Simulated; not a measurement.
# What moves the field gradients of K₃NaS₂O₈?

Cell of run 1: a computed structure from the Materials Project (it need not be an observed phase), atoms as given.

Space group P-3m1 (No. 164); a = 5.7654, c = 7.4123 Å, γ = 120.00°.

```csv
site,Wyckoff,site symmetry,x,y,z
K1,2d,3m.,0.3333,0.6667,0.1763
K2,1b,-3m.,0.0000,0.0000,0.5000
Na,1a,-3m.,0.0000,0.0000,0.0000
S,2d,3m.,0.6667,0.3333,0.2683
O7,6i,.m.,0.1924,0.8076,0.8028
O13,2d,3m.,0.6667,0.3333,0.4670
```

One atom of each set is listed.

Relaxed positions (PBE, cell held):

K1 (0.3333, 0.6667, 0.1795)
K2 (0.0000, 0.0000, 0.5000)
Na (0.0000, 0.0000, 0.0000)
S (0.6667, 0.3333, 0.2669)
O7 (0.1920, 0.8080, 0.8043)
O13 (0.6667, 0.3333, 0.4661)

All runs are DFT with the program (plane waves and PAW, scalar-relativistic unless spin–orbit coupling is named, Γ-centred meshes, Fermi–Dirac smearing where given) in this cell.

Run 1: PBE, atoms as given; 420 eV, 5×5×3 k-points, smearing 0.02 eV.
Run 2: PBE, atoms relaxed; 420 eV, 5×5×3 k-points, smearing 0.02 eV.
Run 3: r2SCAN, at the relaxed atoms; 500 eV, 5×5×3 k-points, smearing 0.02 eV.
Run 4: LDA, at the relaxed atoms; 420 eV, 5×5×3 k-points, smearing 0.02 eV.

```tsv
run	K1 V_zz (η)	K2 V_zz (η)	S V_zz (η)	O7 V_zz (η)	O13 V_zz (η)
1	0.24 (0.00)	-0.87 (0.00)	-1.41 (0.00)	13.48 (0.01)	13.17 (0.00)
2	0.24 (0.00)	-0.88 (0.00)	-1.34 (0.00)	13.61 (0.01)	13.30 (0.00)
3	0.26 (0.00)	-1.02 (0.00)	-1.43 (0.00)	14.10 (0.01)	13.71 (0.00)
4	?	?	?	?	?
```

V_zz in 10²¹ V/m²; 5 of the 6 sets of like atoms are followed.

Task: Estimate the row of run 4.

Result: K1: 0.25 (0.00); K2: -0.82 (0.00); S: -1.34 (0.00); O7: 13.22 (0.02); O13: 12.91 (0.00). It lies nearest to run 1, from whose tensors on these sites it differs by 0.27 at most (largest principal value of the difference, on O7). Taken one at a time, the functional (between the two that differ most) moves the tensors on these sites by up to 0.88 (largest principal value of the change, on O7), the positions of the atoms (as given or relaxed) by 0.13 (O7).

In runs 3, 4 the atoms aren't at the calculated equilibrium (largest force 0.70, 0.65 eV/Å). The cell isn't the equilibrium one in run 4 (calculated pressure -6 GPa), and the entry's cell may itself be off.

Cost: 4 timed runs behind this (inputs of 14 atoms) needed 8.5 to 31 s of wall time each, on one thread of Intel Xeon 6975P-C (Granite Rapids). Launch command: `dft run input.yaml --threads 1 --pin off --max-ram 2560MiB --backend cpu --events-out ev --progress --plain --runs-dir out`. The hosts were shared with other jobs. The program was a development build.
